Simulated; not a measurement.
# SiRu: further runs on the relaxed cell, part 2 of 2

The task, for SiRu: see whether it has a gap, which orbitals make up the states near it and how charge is shared and fit an equation of state.

DFT r2SCAN, scalar-relativistic, plane waves, PAW. Earlier steps stand in the parts before.

## (3) Point at V/V0 = 0.97

Contents of input.yaml:

```yaml
crystal:
  lattice:
    - [2.8836138151, 0.0, 0.0]
    - [0.0, 2.8836138151, 0.0]
    - [0.0, 0.0, 2.8836138151]
  atoms:
    - { symbol: Si, position: [0.5, 0.5, 0.5] }
    - { symbol: Ru, position: [0.0, 0.0, 0.0] }
basis:
  ecutwfc: 500
kpoints:
  mp_grid: { grid: [14, 14, 14] }
hamiltonian:
  xc: r2scan
scf:
  occupations: { method: gaussian, width: 0.1 }
output:
  forces: true
  stress: true
  eigenvalues: true
```

Run with:

```
$ dft run input.yaml --threads 1 --pin off --max-ram 2560MiB --backend cpu --events-out ev --progress --plain --runs-dir out
```

What it wrote (excerpt; [...] marks lines left out):

```text
Warning: RAYON_NUM_THREADS=1 ignored (pool sized by the plan → 1); use --threads N
[...]
Pseudopotentials: kind: paw
Pseudopotential: Si, paw, valence charge 4, recommended cutoff 500 eV (meta_gga), Si.paw
Pseudopotential: Ru, paw, valence charge 16, recommended cutoff 500 eV (meta_gga), Ru.paw
Functional definition: r2SCAN
[...]
Crystal: 2 atoms, lattice volume = 23.978 Å³
Basis set: ecut = 500 eV, 619 PW (Γ), exchange–correlation on 96×96×96 points (64 copies of the dense FFT grid, shifted against one another)
Bands: 14, of which v1, the nominal top of the filled ones, is band 10 counted from 1 (9 counted from 0)
Symmetry: 48 space group operations
Space group: Pm-3m (ITA 221), of the structure as read, at distance tolerance 2.9e-5 Å
k-points: 120 of 2744
[...]
SCF iter   1: F=—  HF=-6531.033948 eV  |F-HF|=—  |Δ(HF+E_count)|=         —  Δρ=9.21e-3  dr2=1.15e-2  dr2_τ=2.84e-2  ethr=1.77e-3  ⟨swp⟩=5.1  Hψ=9661  notcnv=0
[...]
SCF iter   6: F=-6531.051421 eV  HF=-6531.051421 eV  |F-HF|=2.18e-8  |Δ(HF+E_count)|=   3.01e-6  Δρ=2.01e-5  dr2=4.14e-8  dr2_τ=5.11e-9  ethr=5.00e-10  ⟨swp⟩=3.4  Hψ=7916  notcnv=0
[...]
SCF converged after 6 iterations
Free energy (F): -6531.051421 eV
[...]
E sigma→0 (E₀):  -6531.050921 eV
Entropy (-TS):   -0.000999 eV (-0.499 meV/atom)
Fermi energy:    20.545610 eV
[...]
--- Forces (eV/Å), atoms counted from 1 ---
  atom   1  Si    -0.00000000     0.00000000     0.00000000
  atom   2  Ru     0.00000000     0.00000000     0.00000000
[...]
--- Stress (GPa, compression-positive) ---
        9.223559       0.000000       0.000000
       -0.000000       9.223559       0.000000
        0.000000      -0.000000       9.223559
  P = ⅓ Tr σ = 9.2236 GPa (92.236 kbar)
--- Band table (eV; the first three rows and the last of 120) ---
  k-point 0: bands = ["-54.7818", "-23.9242", "-23.9242", "-23.9242", "6.1724", "14.7630", "14.7630", "19.3451", "19.3451", "19.3451", "23.3036", "23.3036", "23.3036", "30.3096"]
[...]
```

Wall time 5.6 s (1 thread of Intel Xeon Platinum 8259CL at 2.50GHz (Skylake/Cascade Lake), shared host); peak memory 0.52 GiB.

## (4) Volume × 1.03

input.yaml, as its differences from that of step 3:

```diff
@@ -2,5 +2,5 @@
   lattice:
-    - [2.8836138151, 0.0, 0.0]
-    - [0.0, 2.8836138151, 0.0]
-    - [0.0, 0.0, 2.8836138151]
+    - [2.941884339, 0.0, 0.0]
+    - [0.0, 2.941884339, 0.0]
+    - [0.0, 0.0, 2.941884339]
   atoms:
```

Run with:

```
$ dft run input.yaml --threads 1 --pin off --max-ram 2560MiB --backend cpu --events-out ev --progress --plain --runs-dir out
```

What it wrote (excerpt; [...] marks lines left out):

```text
Warning: RAYON_NUM_THREADS=1 ignored (pool sized by the plan → 1); use --threads N
[...]
Pseudopotentials: kind: paw
Pseudopotential: Si, paw, valence charge 4, recommended cutoff 500 eV (meta_gga), Si.paw
Pseudopotential: Ru, paw, valence charge 16, recommended cutoff 500 eV (meta_gga), Ru.paw
Functional definition: r2SCAN
[...]
Crystal: 2 atoms, lattice volume = 25.461 Å³
Basis set: ecut = 500 eV, 619 PW (Γ), exchange–correlation on 96×96×96 points (64 copies of the dense FFT grid, shifted against one another)
Bands: 14, of which v1, the nominal top of the filled ones, is band 10 counted from 1 (9 counted from 0)
Symmetry: 48 space group operations
Space group: Pm-3m (ITA 221), of the structure as read, at distance tolerance 2.9e-5 Å
k-points: 120 of 2744
[...]
SCF iter   1: F=—  HF=-6531.040691 eV  |F-HF|=—  |Δ(HF+E_count)|=         —  Δρ=8.95e-3  dr2=1.17e-2  dr2_τ=2.23e-2  ethr=1.77e-3  ⟨swp⟩=5.1  Hψ=9721  notcnv=0
[...]
SCF iter   7: F=-6531.053678 eV  HF=-6531.053678 eV  |F-HF|=1.53e-10  |Δ(HF+E_count)|=   2.91e-8  Δρ=2.51e-6  dr2=8.33e-10  dr2_τ=1.25e-10  ethr=1.35e-10  ⟨swp⟩=2.6  Hψ=5818  notcnv=0
[...]
SCF converged after 7 iterations
Free energy (F): -6531.053678 eV
[...]
E sigma→0 (E₀):  -6531.052989 eV
Entropy (-TS):   -0.001377 eV (-0.689 meV/atom)
Fermi energy:    19.092600 eV
[...]
--- Forces (eV/Å), atoms counted from 1 ---
  atom   1  Si    -0.00000000     0.00000000     0.00000000
  atom   2  Ru    -0.00000000     0.00000000     0.00000000
[...]
--- Stress (GPa, compression-positive) ---
       -7.743041       0.000000       0.000000
        0.000000      -7.743041       0.000000
        0.000000       0.000000      -7.743041
  P = ⅓ Tr σ = -7.7430 GPa (-77.430 kbar)
--- Band table (eV; the first three rows and the last of 120) ---
  k-point 0: bands = ["-56.0864", "-25.2365", "-25.2365", "-25.2365", "5.2775", "13.8344", "13.8344", "18.0044", "18.0044", "18.0044", "21.7448", "21.7448", "21.7448", "28.6674"]
[...]
```

It took 6.4 s on 1 thread of Intel Xeon Platinum 8259CL at 2.50GHz (Skylake/Cascade Lake), shared host; peak memory 0.51 GiB.

## (5) Volume × 0.94

input.yaml, as its differences from that of step 4:

```diff
@@ -2,5 +2,5 @@
   lattice:
-    - [2.941884339, 0.0, 0.0]
-    - [0.0, 2.941884339, 0.0]
-    - [0.0, 0.0, 2.941884339]
+    - [2.8535739866, 0.0, 0.0]
+    - [0.0, 2.8535739866, 0.0]
+    - [0.0, 0.0, 2.8535739866]
   atoms:
```

Run with:

```
$ dft run input.yaml --threads 1 --pin off --max-ram 2560MiB --backend cpu --events-out ev --progress --plain --runs-dir out
```

What it wrote (excerpt; [...] marks lines left out):

```text
Warning: RAYON_NUM_THREADS=1 ignored (pool sized by the plan → 1); use --threads N
[...]
Pseudopotentials: kind: paw
Pseudopotential: Si, paw, valence charge 4, recommended cutoff 500 eV (meta_gga), Si.paw
Pseudopotential: Ru, paw, valence charge 16, recommended cutoff 500 eV (meta_gga), Ru.paw
Functional definition: r2SCAN
[...]
Crystal: 2 atoms, lattice volume = 23.236 Å³
Basis set: ecut = 500 eV, 619 PW (Γ), exchange–correlation on 96×96×96 points (64 copies of the dense FFT grid, shifted against one another)
Bands: 14, of which v1, the nominal top of the filled ones, is band 10 counted from 1 (9 counted from 0)
Symmetry: 48 space group operations
Space group: Pm-3m (ITA 221), of the structure as read, at distance tolerance 2.9e-5 Å
k-points: 120 of 2744
[...]
SCF iter   1: F=—  HF=-6530.964498 eV  |F-HF|=—  |Δ(HF+E_count)|=         —  Δρ=9.31e-3  dr2=1.14e-2  dr2_τ=3.26e-2  ethr=1.77e-3  ⟨swp⟩=5.1  Hψ=9807  notcnv=0
[...]
SCF iter   6: F=-6530.984095 eV  HF=-6530.984095 eV  |F-HF|=2.20e-8  |Δ(HF+E_count)|=   3.68e-6  Δρ=2.47e-5  dr2=6.79e-8  dr2_τ=6.92e-9  ethr=5.00e-10  ⟨swp⟩=3.7  Hψ=8520  notcnv=0
[...]
SCF converged after 6 iterations
Free energy (F): -6530.984095 eV
[...]
E sigma→0 (E₀):  -6530.983600 eV
Entropy (-TS):   -0.000991 eV (-0.495 meV/atom)
Fermi energy:    21.338963 eV
[...]
--- Forces (eV/Å), atoms counted from 1 ---
  atom   1  Si    -0.00000000     0.00000000    -0.00000000
  atom   2  Ru    -0.00000000    -0.00000000     0.00000000
[...]
--- Stress (GPa, compression-positive) ---
       20.162523       0.000000       0.000000
       -0.000000      20.162523      -0.000000
        0.000000       0.000000      20.162523
  P = ⅓ Tr σ = 20.1625 GPa (201.625 kbar)
--- Band table (eV; the first three rows and the last of 120) ---
  k-point 0: bands = ["-54.0729", "-23.2102", "-23.2102", "-23.2102", "6.6671", "15.2649", "15.2649", "20.0750", "20.0750", "20.0750", "24.1549", "24.1549", "24.1549", "31.2026"]
[...]
```

Wall time 6.8 s (1 thread of Intel Xeon Platinum 8259CL at 2.50GHz (Skylake/Cascade Lake), shared host); peak memory 0.52 GiB.

## (6) The cell scaled to 1.06 of its volume

input.yaml, as its differences from that of step 5:

```diff
@@ -2,5 +2,5 @@
   lattice:
-    - [2.8535739866, 0.0, 0.0]
-    - [0.0, 2.8535739866, 0.0]
-    - [0.0, 0.0, 2.8535739866]
+    - [2.9701734239, 0.0, 0.0]
+    - [0.0, 2.9701734239, 0.0]
+    - [0.0, 0.0, 2.9701734239]
   atoms:
```

Run with:

```
$ dft run input.yaml --threads 1 --pin off --max-ram 2560MiB --backend cpu --events-out ev --progress --plain --runs-dir out
```

What it wrote (excerpt; [...] marks lines left out):

```text
Warning: RAYON_NUM_THREADS=1 ignored (pool sized by the plan → 1); use --threads N
[...]
Pseudopotentials: kind: paw
Pseudopotential: Si, paw, valence charge 4, recommended cutoff 500 eV (meta_gga), Si.paw
Pseudopotential: Ru, paw, valence charge 16, recommended cutoff 500 eV (meta_gga), Ru.paw
Functional definition: r2SCAN
[...]
Crystal: 2 atoms, lattice volume = 26.203 Å³
Basis set: ecut = 500 eV, 691 PW (Γ), exchange–correlation on 96×96×96 points (64 copies of the dense FFT grid, shifted against one another)
Bands: 14, of which v1, the nominal top of the filled ones, is band 10 counted from 1 (9 counted from 0)
Symmetry: 48 space group operations
Space group: Pm-3m (ITA 221), of the structure as read, at distance tolerance 3.0e-5 Å
k-points: 120 of 2744
[...]
SCF iter   1: F=—  HF=-6530.991184 eV  |F-HF|=—  |Δ(HF+E_count)|=         —  Δρ=8.77e-3  dr2=1.18e-2  dr2_τ=2.01e-2  ethr=1.77e-3  ⟨swp⟩=5.1  Hψ=9636  notcnv=0
[...]
SCF iter   7: F=-6531.002403 eV  HF=-6531.002403 eV  |F-HF|=4.69e-10  |Δ(HF+E_count)|=   1.23e-7  Δρ=3.91e-6  dr2=3.47e-9  dr2_τ=3.43e-10  ethr=5.00e-10  ⟨swp⟩=3.2  Hψ=7034  notcnv=0
[...]
SCF converged after 7 iterations
Free energy (F): -6531.002403 eV
[...]
E sigma→0 (E₀):  -6531.001658 eV
Entropy (-TS):   -0.001490 eV (-0.745 meV/atom)
Fermi energy:    18.419739 eV
[...]
--- Forces (eV/Å), atoms counted from 1 ---
  atom   1  Si    -0.00000000     0.00000000     0.00000000
  atom   2  Ru    -0.00000000     0.00000000     0.00000000
[...]
--- Stress (GPa, compression-positive) ---
      -14.223493       0.000000       0.000000
       -0.000000     -14.223493       0.000000
       -0.000000       0.000000     -14.223493
  P = ⅓ Tr σ = -14.2235 GPa (-142.235 kbar)
--- Band table (eV; the first three rows and the last of 120) ---
  k-point 0: bands = ["-56.6903", "-25.8432", "-25.8432", "-25.8432", "4.8719", "13.4027", "13.4027", "17.3855", "17.3855", "17.3855", "21.0300", "21.0300", "21.0300", "27.9110"]
[...]
```

Run time: 7.9 s. Hardware: 1 thread of Intel Xeon Platinum 8259CL at 2.50GHz (Skylake/Cascade Lake), shared host; peak memory 0.52 GiB.

## (7) Energy against volume

```
volume (Å³/atom)  energy above the lowest point (meV/atom)  pressure (GPa)  gap on the mesh (eV)
          11.618                                      44.0           20.16                  0.00
          11.989                                      10.3            9.22                  0.00
          12.360                                       0.0            0.00                  0.00
          12.731                                       9.3           -7.74                  0.00
          13.101                                      34.9          -14.22                  0.00
```

## (8) Outcome

The summary covers parts 1 to 2.

```
                     quantity                 value
                          gap          none (metal)
    states at the Fermi level  0.20 per eV per cell
                Bader charges  Si +0.78, Ru -0.78 e
equilibrium volume of the fit         12.36 Å³/atom
                 bulk modulus               281 GPa
      its pressure derivative                   4.9
```

**Reading.** It comes out metallic. Of the projected weight within 0.25 eV of the Fermi level, the largest part is Ru 4d (54 %) and Si 3s (22 %). The projections leave out shells that the potentials don't hold, such as empty d states. Bader charges reach 0.8 e, so charge transfer in this metal is moderate. The fit puts the minimum at 12.36 Å³/atom with B = 281 GPa and B' = 4.9.
